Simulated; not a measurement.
# CSO (R3m) in the unnamed code: convergence with wavefunction cutoff

Aim: find how far wavefunction cutoff must go before the results for CSO settle, at PBE. This setting moves, with any that are tied to it; all else stays.

Program: the unnamed code. These are calculated values, not measurements. Logs are shortened: lines on timing, memory, paths and dates and some standing lists are left out, and cuts for length are marked.

## (1) Starting point

The structure is trigonal, space group R3m (No. 160). Conventional cell: a = 6.588 Å, b = 6.588 Å, c = 6.071 Å, α = 90.00°, β = 90.00°, γ = 120.00°. S (site symmetry 3m) has 1 C at 1.56 Å as nearest neighbours. O (site symmetry 3m) has 1 C at 1.18 Å as nearest neighbours. Around C (site symmetry 3m) lie 1 O at 1.18 Å.

The cell comes from a database or a generator and needn't be the stable form of this composition.

## (2) With wavefunction cutoff 400 eV

input.yaml reads:

```yaml
crystal:
  lattice:
    - [3.2939890256, 1.9017854506, 2.0235195782]
    - [-3.2939890256, 1.9017854506, 2.0235195782]
    - [0.0, -3.8035709013, 2.0235195782]
  atoms:
    - { symbol: S, position: [0.541004, 0.541004, 0.541004] }
    - { symbol: O, position: [0.991493, 0.991493, 0.991493] }
    - { symbol: C, position: [0.797703, 0.797703, 0.797703] }
hamiltonian:
  xc: pbe
  pseudopotentials: { kind: paw, source: jth }
kpoints:
  mp_grid: { grid: [6, 6, 6] }
scf:
  occupations: { method: gaussian, width: 0.05 }
output:
  forces: true
  stress: true
  eigenvalues: true
basis:
  ecutwfc: "400 eV"
```

Potentials or basis: JTH PAW.

The run is started by

```
$ dft run input.yaml --threads 2 --pin off --max-ram 5632MiB --backend cpu --events-out ev --progress --plain --runs-dir out
```

Log:

```text
Warning: basis.ecutwfc = 400 eV is below the records' recommended 1380 eV, and the density's cutoff is lower with it unless basis.ecutrho_ratio is high enough to keep the records' density cutoff: compare with a run at a higher cutoff
Warning: the checks of this S dataset prove no rule for summing its radial tables, as where they were carried onto another mesh than they were made on, and Gregory's rule is taken, under which a leading mesh point left out moves its sums only by what lay on the interval it spanned. That does not make them correct, and they differ from Quantum ESPRESSO's on this file; a re-export a fraction of a mesh step off can move them. hamiltonian.pseudopotentials.radial_quadrature: simpson_from_first_knot sums it by `pw.x`'s rule; on a PAW file no value gives `pw.x`'s numbers. What more to know: hamiltonian.pseudopotentials.radial_quadrature, in the input reference
Warning: the checks of this O dataset prove no rule for summing its radial tables, as where they were carried onto another mesh than they were made on, and Gregory's rule is taken, under which a leading mesh point left out moves its sums only by what lay on the interval it spanned. That does not make them correct, and they differ from Quantum ESPRESSO's on this file; a re-export a fraction of a mesh step off can move them. hamiltonian.pseudopotentials.radial_quadrature: simpson_from_first_knot sums it by `pw.x`'s rule; on a PAW file no value gives `pw.x`'s numbers. What more to know: hamiltonian.pseudopotentials.radial_quadrature, in the input reference
Warning: the checks of this C dataset prove no rule for summing its radial tables, as where they were carried onto another mesh than they were made on, and Gregory's rule is taken, under which a leading mesh point left out moves its sums only by what lay on the interval it spanned. That does not make them correct, and they differ from Quantum ESPRESSO's on this file; a re-export a fraction of a mesh step off can move them. hamiltonian.pseudopotentials.radial_quadrature: simpson_from_first_knot sums it by `pw.x`'s rule; on a PAW file no value gives `pw.x`'s numbers. What more to know: hamiltonian.pseudopotentials.radial_quadrature, in the input reference
Warning: RAYON_NUM_THREADS=2 ignored (pool sized by the plan → 2); use --threads N
Engine: dft, x86_64-unknown-linux-gnu
Pseudopotentials: kind: paw
Pseudopotential: S, paw, valence charge 6, recommended cutoff 780 eV (normal), S.paw
Pseudopotential: O, paw, valence charge 6, recommended cutoff 1380 eV (normal), O.paw
Pseudopotential: C, paw, valence charge 4, recommended cutoff 780 eV (normal), C.paw
Functional definition: PBE
  parameter kappa = 0.804
  parameter beta = 0.06672455060314922
  exchange = pbe_x(kappa = kappa, mu = beta*pi^2/3)
  correlation = pbe_c(beta = beta)
Crystal: 3 atoms, lattice volume = 76.058 Å³
Basis set: ecut = 400 eV, 1363 PW (Γ), exchange–correlation on 80×80×80 points (8 copies of the dense FFT grid, shifted against one another)
Bands: 12, of which v1, the nominal top of the filled ones, is band 8 counted from 1 (7 counted from 0)
Symmetry: 6 space group operations
Space group: R3m (ITA 160), of the structure as read, at distance tolerance 4.2e-5 Å
k-points: 32 of 216 (time reversal used)
Non-local potential: S, projectors of the file, l = 0: 2, l = 1: 2
Non-local potential: O, projectors of the file, l = 0: 2, l = 1: 2
Non-local potential: C, projectors of the file, l = 0: 2, l = 1: 2
PAW form: soft (Blöchl's): semilocal exchange-correlation on the pseudo side does not see the compensation charge
PAW one-centre angular grid: S, 110 points (default); XC on 64 Gauss nodes
PAW one-centre angular grid: O, 110 points (default); XC on 64 Gauss nodes
PAW one-centre angular grid: C, 110 points (default); XC on 81 of its mesh's 739 points in the sphere
Initial density: superposition of atomic densities (chi_scale 0.1, normalization cell, long waves kept (reshape's long-wave potential 0.09 eV rms))
Initial wavefunctions: pseudopotential atomic-orbital guess
Functional: x = pbe(κ = 0.804, μ = 0.2195149727645171), c = pbe(β = 0.06672455060314922)
SCF iter   1: F=—  HF=-1719.934951 eV  |F-HF|=—  |Δ(HF+E_count)|=         —  Δρ=6.53e-2  dr2=2.38e0  ethr=3.10e-3  ⟨swp⟩=10.1  Hψ=4239  notcnv=0
preconditioner: auto → none  [insulator: Δε(μ)=5.077 eV  Ē_g=11.648 eV  σ=0.050 eV  W_gap=1.00  n_scr=12 (ndim 8)  ℏωp=15.9 eV  f_vac=0.112  D(μ)=0.00/eV (n_scr^D=0)  ε∞_Penn≈2.9]
SCF iter   2: F=—  HF=-1719.245470 eV  |F-HF|=—  |Δ(HF+E_count)|=   6.89e-1  Δρ=3.16e-2  dr2=5.64e-1  ethr=3.10e-3  ⟨swp⟩=3.8  Hψ=1184  notcnv=0
SCF iter   3: F=—  HF=-1719.159757 eV  |F-HF|=—  |Δ(HF+E_count)|=   8.57e-2  Δρ=1.88e-2  dr2=1.73e-1  ethr=3.10e-3  ⟨swp⟩=2.0  Hψ=768  notcnv=0
SCF iter   4: F=—  HF=-1719.120757 eV  |F-HF|=—  |Δ(HF+E_count)|=   3.90e-2  Δρ=5.73e-3  dr2=1.06e-2  ethr=1.08e-3  ⟨swp⟩=3.0  Hψ=951  notcnv=0
SCF iter   5: F=—  HF=-1719.121708 eV  |F-HF|=—  |Δ(HF+E_count)|=   9.51e-4  Δρ=3.60e-3  dr2=9.88e-3  ethr=6.65e-5  ⟨swp⟩=2.1  Hψ=706  notcnv=0
SCF iter   6: F=—  HF=-1719.119775 eV  |F-HF|=—  |Δ(HF+E_count)|=   1.93e-3  Δρ=5.13e-4  dr2=6.50e-5  ethr=6.17e-5  ⟨swp⟩=2.0  Hψ=635  notcnv=0
SCF iter   7: F=—  HF=-1719.124606 eV  |F-HF|=—  |Δ(HF+E_count)|=   4.83e-3  Δρ=1.22e-4  dr2=6.13e-6  ethr=4.06e-7  ⟨swp⟩=2.9  Hψ=640  notcnv=0
SCF iter   8: F=—  HF=-1719.124606 eV  |F-HF|=—  |Δ(HF+E_count)|=   1.71e-7  Δρ=2.53e-5  dr2=2.98e-7  ethr=3.83e-8  ⟨swp⟩=2.1  Hψ=609  notcnv=0
SCF iter   9: F=-1719.124606 eV  HF=-1719.124606 eV  |F-HF|=4.09e-9  |Δ(HF+E_count)|=   1.21e-8  Δρ=6.16e-6  dr2=1.20e-8  ethr=6.25e-10  ⟨swp⟩=9.4  Hψ=2601  notcnv=0
SCF 1 converged in 9 iterations: F = -1719.124606 eV  dr2 = 1.20e-8
SCF converged after 9 iterations
Free energy (F): -1719.124606 eV
Harris-Foulkes:  -1719.124606 eV  (|F-HF|=4.09e-9)
Internal energy: -1719.124606 eV  (E = F + TS)
E sigma→0 (E₀):  -1719.124606 eV
Fermi energy:    0.734635 eV
--- Per-component energies (eV) ---
  E_band       = -135.827990
  E_kinetic    = 414.392606
  E_local      = -1085.902427  (includes V_loc(G=0)·N_el)
  E_nonlocal   = 100.951173
  E_hartree    = 357.309035
  E_xc         = -236.164357
  E_vxc        = -263.412774  (∫ρ·V_xc dr)
  E_paw        = -834.703677  (= ΣΔE_a)
  E_vpaw       = -16.475464  (= ΣTr[D̂ρ^β])
  E_aug_tail   = 0.000175  (compensation charges beyond the density's cutoff)
  E_ewald      = -435.007134
  E_smearing   = -0.000000  (= −TS)
  E_closure    = 0.000000  (closes the sum)
  Σ components = -1719.124606   (vs F -1719.124606, Δ=0.00e0)
--- Forces (eV/Å), atoms counted from 1 ---
  atom   1  S      0.00000000     0.00000000    -0.13631349
  atom   2  O     -0.00000000     0.00000000    -0.42838207
  atom   3  C      0.00000000    -0.00000000     0.56651247
  max |Σ_I F_I| component: 1.82e-3 eV/Å
--- Stress (GPa, compression-positive) ---
        0.312348       0.000000       0.000000
       -0.000000       0.312348       0.000000
        0.000000       0.000000      -0.436092
  P = ⅓ Tr σ = 0.0629 GPa (0.629 kbar)
--- Band table (eV; the first three rows and the last of 32) ---
  k-point 0: bands = ["-22.9297", "-15.0979", "-8.1285", "-5.8342", "-5.8342", "-5.7496", "-1.8538", "-1.8538", "3.2282", "3.2282", "3.9129", "6.8596"]
  k-point 1: bands = ["-22.9273", "-15.0956", "-8.0497", "-5.9576", "-5.8373", "-5.8102", "-1.9319", "-1.8212", "3.2561", "3.3210", "4.3722", "6.8452"]
  k-point 2: bands = ["-22.9233", "-15.0912", "-7.8605", "-6.2582", "-5.9049", "-5.8414", "-2.0777", "-1.7546", "3.3128", "3.6068", "5.3969", "6.8202"]
  k-point 31: bands = ["-22.9096", "-15.0195", "-7.8259", "-6.2136", "-6.1635", "-6.1635", "-2.2042", "-2.2042", "3.9569", "3.9569", "5.8787", "7.9081"]
```

Run time: 5.8 s. Hardware: 2 threads of Intel Xeon at 2.50GHz (Skylake/Cascade Lake), shared host; peak memory 0.35 GiB.

What came out:

- Free energy: -1719.1246 eV
- Pressure: 0.1 GPa
- Largest force: 0.567 eV/Å
- Band gap on the k mesh: 4.91 eV, indirect (least direct gap 5.05 eV)

## (3) With wavefunction cutoff 500 eV

input.yaml, as its differences from that of step 2:

```diff
@@ -21,2 +21,2 @@
 basis:
-  ecutwfc: "400 eV"
+  ecutwfc: "500 eV"
```

Potentials or basis: JTH PAW.

The run is started by

```
$ dft run input.yaml --threads 2 --pin off --max-ram 5632MiB --backend cpu --events-out ev --progress --plain --runs-dir out
```

Run time: 6.4 s. Hardware: 2 threads of Intel Xeon at 2.50GHz (Skylake/Cascade Lake), shared host; peak memory 0.39 GiB.

What came out:

```
Free energy            : -1719.3895 eV
Pressure               : 0.0 GPa
Largest force          : 0.567 eV/Å
Band gap on the k mesh : 4.90 eV, indirect (least direct gap 5.04 eV)
```

## (4) With wavefunction cutoff 600 eV

input.yaml, as its differences from that of step 3:

```diff
@@ -21,2 +21,2 @@
 basis:
-  ecutwfc: "500 eV"
+  ecutwfc: "600 eV"
```

The run is started by

```
$ dft run input.yaml --threads 2 --pin off --max-ram 5632MiB --backend cpu --events-out ev --progress --plain --runs-dir out
```

It took 8.6 s on 2 threads of Intel Xeon at 2.50GHz (Skylake/Cascade Lake), shared host; peak memory 0.43 GiB.

What came out:

| Quantity | Value |
| --- | --- |
| Free energy | -1719.4065 eV |
| Pressure | 0.0 GPa |
| Largest force | 0.554 eV/Å |
| Band gap on the k mesh | 4.90 eV, indirect (least direct gap 5.04 eV) |

## (5) With wavefunction cutoff 700 eV

input.yaml, as its differences from that of step 4:

```diff
@@ -21,2 +21,2 @@
 basis:
-  ecutwfc: "600 eV"
+  ecutwfc: "700 eV"
```

The run is started by

```
$ dft run input.yaml --threads 2 --pin off --max-ram 5632MiB --backend cpu --events-out ev --progress --plain --runs-dir out
```

Run time: 9.8 s. Hardware: 2 threads of Intel Xeon at 2.50GHz (Skylake/Cascade Lake), shared host; peak memory 0.48 GiB.

What came out:

- Free energy: -1719.4184 eV
- Pressure: 0.0 GPa
- Largest force: 0.553 eV/Å
- Band gap on the k mesh: 4.90 eV, indirect (least direct gap 5.04 eV)

## (6) With wavefunction cutoff 850 eV

input.yaml, as its differences from that of step 5:

```diff
@@ -21,2 +21,2 @@
 basis:
-  ecutwfc: "700 eV"
+  ecutwfc: "850 eV"
```

Potentials or basis: JTH PAW.

The run is started by

```
$ dft run input.yaml --threads 2 --pin off --max-ram 5632MiB --backend cpu --events-out ev --progress --plain --runs-dir out
```

Run time: 12 s. Hardware: 2 threads of Intel Xeon at 2.50GHz (Skylake/Cascade Lake), shared host; peak memory 0.56 GiB.

The run converged. Its results:

```
Free energy            : -1719.4396 eV
Pressure               : 0.0 GPa
Largest force          : 0.551 eV/Å
Band gap on the k mesh : 4.90 eV, indirect (least direct gap 5.04 eV)
```

## (7) With wavefunction cutoff 1000 eV

input.yaml, as its differences from that of step 6:

```diff
@@ -21,2 +21,2 @@
 basis:
-  ecutwfc: "850 eV"
+  ecutwfc: "1000 eV"
```

The run is started by

```
$ dft run input.yaml --threads 2 --pin off --max-ram 5632MiB --backend cpu --events-out ev --progress --plain --runs-dir out
```

Run time: 14 s. Hardware: 2 threads of Intel Xeon at 2.50GHz (Skylake/Cascade Lake), shared host; peak memory 0.63 GiB.

The run converged. Its results:

* Free energy: -1719.4466 eV
* Pressure: 0.0 GPa
* Largest force: 0.552 eV/Å
* Band gap on the k mesh: 4.90 eV, indirect (least direct gap 5.04 eV)

## (8) With wavefunction cutoff 1200 eV

input.yaml, as its differences from that of step 7:

```diff
@@ -21,2 +21,2 @@
 basis:
-  ecutwfc: "1000 eV"
+  ecutwfc: "1200 eV"
```

The run is started by

```
$ dft run input.yaml --threads 2 --pin off --max-ram 5632MiB --backend cpu --events-out ev --progress --plain --runs-dir out
```

It took 20 s on 2 threads of Intel Xeon at 2.50GHz (Skylake/Cascade Lake), shared host; peak memory 0.69 GiB.

Results (log left out):

* Free energy: -1719.4474 eV
* Pressure: 0.0 GPa
* Largest force: 0.552 eV/Å
* Band gap on the k mesh: 4.90 eV, indirect (least direct gap 5.04 eV)

## (9) With wavefunction cutoff 1400 eV

input.yaml, as its differences from that of step 8:

```diff
@@ -21,2 +21,2 @@
 basis:
-  ecutwfc: "1200 eV"
+  ecutwfc: "1400 eV"
```

Potentials or basis: JTH PAW.

The run is started by

```
$ dft run input.yaml --threads 2 --pin off --max-ram 5632MiB --backend cpu --events-out ev --progress --plain --runs-dir out
```

Run time: 30 s. Hardware: 2 threads of Intel Xeon at 2.50GHz (Skylake/Cascade Lake), shared host; peak memory 0.79 GiB.

Results (log left out):

```yaml
Free_energy: -1719.4484 eV
Pressure: 0.0 GPa
Largest_force: 0.551 eV/Å
Band_gap_on_the_k_mesh: 4.90 eV, indirect (least direct gap 5.04 eV)
```

## (10) With wavefunction cutoff 1700 eV

input.yaml, as its differences from that of step 9:

```diff
@@ -21,2 +21,2 @@
 basis:
-  ecutwfc: "1400 eV"
+  ecutwfc: "1700 eV"
```

The run is started by

```
$ dft run input.yaml --threads 2 --pin off --max-ram 5632MiB --backend cpu --events-out ev --progress --plain --runs-dir out
```

Run time: 35 s. Hardware: 2 threads of Intel Xeon at 2.50GHz (Skylake/Cascade Lake), shared host; peak memory 1 GiB.

Results (log left out):

```yaml
Free_energy: -1719.4492 eV
Pressure: 0.0 GPa
Largest_force: 0.551 eV/Å
Band_gap_on_the_k_mesh: 4.90 eV, indirect (least direct gap 5.04 eV)
```

## (11) Summary

| wavefunction cutoff | energy less the tightest run, at zero smearing (meV/atom) | pressure (GPa) | largest force (eV/Å) | gap on the mesh (eV) | SCF cycles | CPU time (s) | peak memory (GiB) |
| --- | --- | --- | --- | --- | --- | --- | --- |
| 400 eV | 108.19 | 0.06 | 0.567 | 4.912 | 9 | 6.6 | 0.35 |
| 500 eV | 19.89 | -0.01 | 0.567 | 4.904 | 9 | 8.3 | 0.39 |
| 600 eV | 14.23 | -0.02 | 0.554 | 4.901 | 9 | 11 | 0.43 |
| 700 eV | 10.27 | -0.03 | 0.553 | 4.900 | 9 | 13 | 0.48 |
| 850 eV | 3.19 | -0.03 | 0.551 | 4.900 | 9 | 16 | 0.56 |
| 1000 eV | 0.85 | -0.03 | 0.552 | 4.900 | 9 | 20 | 0.63 |
| 1200 eV | 0.58 | -0.03 | 0.552 | 4.900 | 9 | 29 | 0.69 |
| 1400 eV | 0.25 | -0.03 | 0.551 | 4.900 | 9 | 38 | 0.79 |
| 1700 eV | 0.00 | -0.03 | 0.551 | 4.900 | 9 | 53 | 1 |

Against the tightest run, the energy stays within 1 meV/atom from 1000 eV on; the pressure stays within 0.1 GPa from 400 eV on; the largest force stays within 0.005 eV/Å from 600 eV on; the gap on the mesh stays within 0.01 eV from 500 eV on. The tightest run that finished is the yardstick and may itself not be fully converged.
